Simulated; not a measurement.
Crystal: ZrB2.

```
CELL_PARAMETERS angstrom
3.17000 0.00000 0.00000
-1.58500 2.74530 0.00000
0.00000 0.00000 3.53300
ATOMIC_POSITIONS crystal
Zr 0.00000 0.00000 0.00000
B 0.66667 0.33333 0.50000
B 0.33333 0.66667 0.50000
```

Base run:

* Program: an electronic-structure code
* Functional: PBEsol
* Potentials or basis: all-electron LAPW, scalar-relativistic
* Cutoff: 255 eV
* Density cutoff: 1020 eV
* Basis error allowed: 0.002 eV/atom
* k mesh: 10 × 10 × 8
* Occupations: fermi-dirac, width 0.05 eV
* Spin: no spin polarisation
* Hubbard terms: Zr d U = 6 eV

Its results: band gap on the k mesh none (metal or under the smearing width); pressure 1.6 GPa.

Q: After a change of settings the same cell gave: band gap on the k mesh none (metal or under the smearing width); pressure 4.0 GPa. Which change was it?
A. potentials or basis from all-electron LAPW, scalar-relativistic to all-electron PAW datasets made for the crystal; hubbard terms from Zr d U = 6 eV to none
B. hubbard terms from Zr d U = 6 eV to Zr d U = 2 eV
C. hubbard terms from Zr d U = 6 eV to Zr d U = 8 eV
D. basis error allowed from 0.002 eV/atom to 0.001 eV/atom; hubbard terms from Zr d U = 6 eV to none

A: C.

Caveats: U is the effective U less J, on atomic orbitals that reach past the spheres; U without spin polarisation on a metal has little footing; the U is typed as a test and isn't derived for this compound.

Not every run made on this cell is shown here.

Cost: 12 timed runs behind this (inputs of 3 atoms) took 2.6 to 21 s of wall time each (median 10 s), on 2 threads of various AMD EPYC, Arm Neoverse and Intel Xeon processors. For example: PBE band structure, 2.6 s; PBEsol single point, 5.4 s; PBEsol band structure (3 runs), 5 to 16 s each. The times give a sense of scale, and aren't a controlled comparison. The hosts were shared, so the times are rough. The program was a development build.
